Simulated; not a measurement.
Ti2Co: the effect of fixed moment

The system is Ti2Co.

```
CELL_PARAMETERS angstrom
0.00000 3.36500 3.36500
3.36500 0.00000 3.36500
3.36500 3.36500 0.00000
ATOMIC_POSITIONS crystal
Co 0.75000 0.75000 0.75000
Co 0.50000 0.50000 0.50000
Ti 0.12500 0.62500 0.12500
Ti 0.12500 0.12500 0.62500
Ti 0.62500 0.12500 0.12500
Ti 0.12500 0.12500 0.12500
```

Alike in all runs:

- Program: an electronic-structure code
- Task: single point
- Functional: PBEsol
- Potentials or basis: built-in PAW
- Cutoff: 420 eV (not typed: the program's choice for these potentials)
- k mesh: 6 × 6 × 6
- Occupations: fermi-dirac, width 0.05 eV

Q: One run gave: energy over the lowest run 1.2 meV/atom; pressure 16.9 GPa. Which fixed moment did it use?
A. 2
B. 10
C. 0
D. 16
E. 12

A: A.

```csv
fixed moment,spin,starting moments,energy over the lowest run (meV/atom),pressure (GPa)
0,"collinear spin, program default start",-,0.0,15.8
2,"collinear spin, ferromagnetic start","[0.5, 0.5, 0.25, 0.25, 0.25, 0.25] μB",1.2,16.9
4,"collinear spin, ferromagnetic start","[1.0, 1.0, 0.5, 0.5, 0.5, 0.5] μB",39.7,19.3
6,"collinear spin, ferromagnetic start","[1.5, 1.5, 0.75, 0.75, 0.75, 0.75] μB",130.3,22.5
8,"collinear spin, ferromagnetic start","[2.0, 2.0, 1.0, 1.0, 1.0, 1.0] μB",313.1,27.2
10,"collinear spin, ferromagnetic start","[2.5, 2.5, 1.25, 1.25, 1.25, 1.25] μB",571.8,32.6
12,"collinear spin, ferromagnetic start","[3.0, 3.0, 1.5, 1.5, 1.5, 1.5] μB",928.9,39.2
16,"collinear spin, ferromagnetic start","[4.0, 4.0, 2.0, 2.0, 2.0, 2.0] μB",1917.5,57.3
```

Caveats: the total moment is fixed, so each spin has its own Fermi level; the PAW data sets come from PBE, with cores solved anew for the run's functional, which leaves a small shift of forces and pressure; the thresholds are loose for stress; the pressure on the cell as given is tens of GPa (some runs).

Time and hardware: 8 timed runs behind this (PBEsol single point; inputs of 6 atoms) took 4.4 to 9.4 s of wall time each (median 7.8 s), on 2 threads of Arm Neoverse V1. Launch command: `dft run input.yaml --threads 2 --pin off --max-ram 5632MiB --backend cpu --events-out ev --progress --plain --runs-dir out`. The hosts were shared, and the program was a development build.
